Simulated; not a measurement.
## Equilibrium volume of CdAg by functional

Space group Pm-3m (No. 221). a = 3.330 Å, b = 3.330 Å, c = 3.330 Å, α = 90.00°, β = 90.00°, γ = 90.00°
```tsv
atom	site	symmetry	x	y	z
Cd	1b	m-3m	0.5000	0.5000	0.5000
Ag	1a	m-3m	0.0000	0.0000	0.0000
```

The runs use the primitive cell with vectors (3.330, 0.000, 0.000), (0.000, 3.330, 0.000), (0.000, 0.000, 3.330) Å, to which the k mesh refers.

The cell is COD entry 9008796, as deposited and not checked against the literature; nothing was relaxed.

All-electron LAPW, scalar-relativistic.

Sampling and basis: a Γ-centred 10×10×10 k mesh, Fermi–Dirac smearing of 0.03 eV, basis error target 0.25 meV/atom, no spin polarisation.

With PBE, a Birch–Murnaghan fit over five volumes gives V0 = 19.39 Å³/atom, B0 = 75.4 GPa and B0′ = 5.72. At the listed cell (18.46 Å³/atom) the functionals give these pressures:

| functional | P (GPa) |
| --- | --- |
| PBE | 4.24 |
| LDA | -5.85 |
| PBEsol | -1.86 |
| r²SCAN | 1.17 |

(1) Taking the stiffness at this cell, B = B0 + B0′P = 99.7 GPa, to hold for all functionals, estimate each one's zero-pressure volume for this shape.

Answers

(1) Murnaghan's form from the cell, V0 = V (1 − B0′P/B)^(−1/B0′), gives LDA 17.55, PBEsol 18.14, r²SCAN 18.69 Å³/atom, against 19.39 for PBE; in length, LDA -3.3 %, PBEsol -2.2 %, r²SCAN -1.2 % from PBE. Each functional's own stiffness differs, by 20 to 30 % at times, and the shifts of volume are uncertain by as much.

Run times: 8 timed runs behind this (inputs of 2 atoms) took 16 to 31 s of wall time each (median 20 s), on one thread (processor not recorded). The program was a development build.
